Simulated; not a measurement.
**Fixed-spin-moment curve of Mn$_{3}$AlC**

Level of theory: DFT PBE, scalar-relativistic, plane waves, PAW.

```yaml
crystal:
  lattice:
    - [3.96075, 0.00000, 0.00000]
    - [0.00000, 3.96075, 0.00000]
    - [0.00000, 0.00000, 3.96075]
  atoms:
    - { symbol: Mn, position: [0.00000, 0.50000, 0.50000] }
    - { symbol: Mn, position: [0.50000, 0.50000, 0.00000] }
    - { symbol: Mn, position: [0.50000, 0.00000, 0.50000] }
    - { symbol: Al, position: [0.00000, 0.00000, 0.00000] }
    - { symbol: C, position: [0.50000, 0.50000, 0.50000] }
```

| Item | Value |
| --- | --- |
| plane-wave cutoff | 420 eV |
| Γ-centred k-mesh | 10×10×10 |
| occupation rule | Gaussian smearing, 0.1 eV |

The total moment of the cell is held at each value, at fixed atoms.

Site moments are spin moments in atom-centred spheres that scale with the neighbour distance.

```
held moment (μB/cell) E above lowest (meV/atom) P (GPa) site moments (μB)
                 0.00                          ?        ?                                 ?
                 1.88                       90.3    -24.1  Mn +0.61 (×3), Al -0.07, C -0.06
                 3.75                       22.5    -22.2  Mn +1.18 (×3), Al -0.10, C -0.12
                 5.62                        0.0    -16.8  Mn +1.76 (×3), Al -0.14, C -0.17
                 7.50                       16.1     -8.7  Mn +2.30 (×3), Al -0.15, C -0.19
                 9.38                          ?        ?                                 ?
                11.25                      378.4     16.2           Mn +3.12 (×3), Al -0.06
                13.12                          ?        ?                                 ?
                15.00                     1734.6     49.7  Mn +3.58 (×3), Al +0.54, C +0.25
```

Task: Fill in the withheld rows.

Result: The withheld rows:

| held moment (μB/cell) | E above lowest (meV/atom) | P (GPa) | site moments (μB) |
| --- | --- | --- | --- |
| 0.00 | 152.0 | -25.5 | none over 0.05 |
| 9.38 | 92.2 | 1.5 | Mn +2.74 (×3), Al -0.13, C -0.13 |
| 13.12 | 940.0 | 33.1 | Mn +3.38 (×3), Al +0.22, C +0.10 |

Cost: 9 runs of about 1.5 core-minutes in all, on Intel Xeon Platinum 8581C (Emerald Rapids) (shared hosts).